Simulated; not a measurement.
**Y2Ti2O7: do the settings matter for the field gradients?**

This input was run with an electronic-structure code:

```yaml
crystal:
  lattice:
    - [0.0, 5.0493, 5.0493]
    - [5.0493, 0.0, 5.0493]
    - [5.0493, 5.0493, 0.0]
  atoms:
    - { symbol: "Y", position: [0.125, 0.125, 0.125] }
    - { symbol: "Y", position: [0.625, 0.125, 0.125] }
    - { symbol: "Y", position: [0.125, 0.125, 0.625] }
    - { symbol: "Y", position: [0.125, 0.625, 0.125] }
    - { symbol: Ti, position: [0.625, 0.625, 0.625] }
    - { symbol: Ti, position: [0.125, 0.625, 0.625] }
    - { symbol: Ti, position: [0.625, 0.625, 0.125] }
    - { symbol: Ti, position: [0.625, 0.125, 0.625] }
    - { symbol: O, position: [0.5497, 0.9503, 0.9503] }
    - { symbol: O, position: [0.7003, 0.2997, 0.7003] }
    - { symbol: O, position: [0.9503, 0.5497, 0.5497] }
    - { symbol: O, position: [0.2997, 0.7003, 0.2997] }
    - { symbol: O, position: [0.9503, 0.5497, 0.9503] }
    - { symbol: O, position: [0.7003, 0.7003, 0.2997] }
    - { symbol: O, position: [0.5497, 0.9503, 0.5497] }
    - { symbol: O, position: [0.2997, 0.2997, 0.7003] }
    - { symbol: O, position: [0.7003, 0.2997, 0.2997] }
    - { symbol: O, position: [0.9503, 0.9503, 0.5497] }
    - { symbol: O, position: [0.2997, 0.7003, 0.7003] }
    - { symbol: O, position: [0.5497, 0.5497, 0.9503] }
    - { symbol: O, position: [0.0, 0.0, 0.0] }
    - { symbol: O, position: [0.25, 0.25, 0.25] }
kpoints:
  mp_grid: { grid: [4, 4, 4] }
scf:
  occupations: { method: fermi_dirac, width: 0.02 }
  max_iter: 75
hamiltonian:
  xc: pbe
  pseudopotentials: { kind: paw }
output:
  forces: true
  stress: true
  populations: true
  efg:
    quadrupole_moments_barn: { Ti: 0.247, O: -0.02558 }
    contact_densities: true
basis:
  ecutrho_ratio: 1
```

It converged. Of its output the block on the nuclei alone is shown, without the SCF iterations, energies, forces and stress (one atom of each set):

```
--- PAW observables at the nuclei: V_zz in 10²¹ V/m², potentials from the cell's mean, atoms counted from 1 ---
  atom   1  Y  V_zz =   -13.317238   η = 0.0000   by run symmetry: allowed
            electrostatic potential = -5716.763814 V   contact ρ = 443887.541064 e/Å³
  atom   5  Ti V_zz =    +3.963257   η = 0.0000   by run symmetry: allowed   C_q = +23.6703 MHz
            electrostatic potential = -2530.364457 V   contact ρ = 56788.263820 e/Å³
  atom   9  O  V_zz =    +0.856603   η = 0.4716   by run symmetry: allowed   C_q = -0.5298 MHz
            electrostatic potential = -627.303843 V   contact ρ = 2155.614726 e/Å³
  atom  21  O  V_zz =    -0.000000   η = 0.0000   by run symmetry: forbidden   C_q = +0.0000 MHz
            electrostatic potential = -626.850198 V   contact ρ = 2154.851258 e/Å³
```

**Question.** Can these gradients be trusted, and how do they compare with a run on standard settings?

**Answer.** No. Against the standard input the change is `basis.ecutrho_ratio`: not typed → 1; `scf.max_iter`: not typed → 75. A site carries the number of its first atom; V_zz in 10²¹ V/m².

```csv
site,V_zz standard,η standard,V_zz here,η here
Y,-13.60,0.00,-13.32,0.00
Ti,3.38,0.00,3.96,0.00
O9,0.94,0.11,0.86,0.47
```

The largest change of V_zz is on Ti, from 3.38 to 3.96. In per cent, |V_zz| changes by -2 on Y, +17 on Ti, -9 on O (all sites that start above 0.5). Where |V_zz| stays above 0.1, η moves most on O9, from 0.11 to 0.47. Sites without a gradient aren't listed. Its pressure is 10 GPa, against 5 GPa in the reference run. SCF iterations: 7 and 9. New warnings: cutoff below recommended. The changed input holds a density cutoff far too low, so its numbers aren't properties of the crystal.

On the reference run: At this cell the principal stresses reach 5 GPa in size with PBE, which can matter for small gradients. The largest force is 0.7 eV/Å, so the atoms aren't at the calculated equilibrium and relaxing them would move these values. Without spin–orbit coupling (the program notes it for Y) the gradients can shift by some per cent, and by up to a factor of two, as the program warns.

Timing: of two timed runs behind this (inputs of 22 atoms), the shorter took 12 s of wall time and the longer 15 s, on one thread of Intel Xeon 6975P-C (Granite Rapids). Launch command: `dft run input.yaml --threads 1 --pin off --max-ram 2560MiB --backend cpu --events-out ev --progress --plain --runs-dir out`. The hosts were shared with other jobs. The program was a development build.
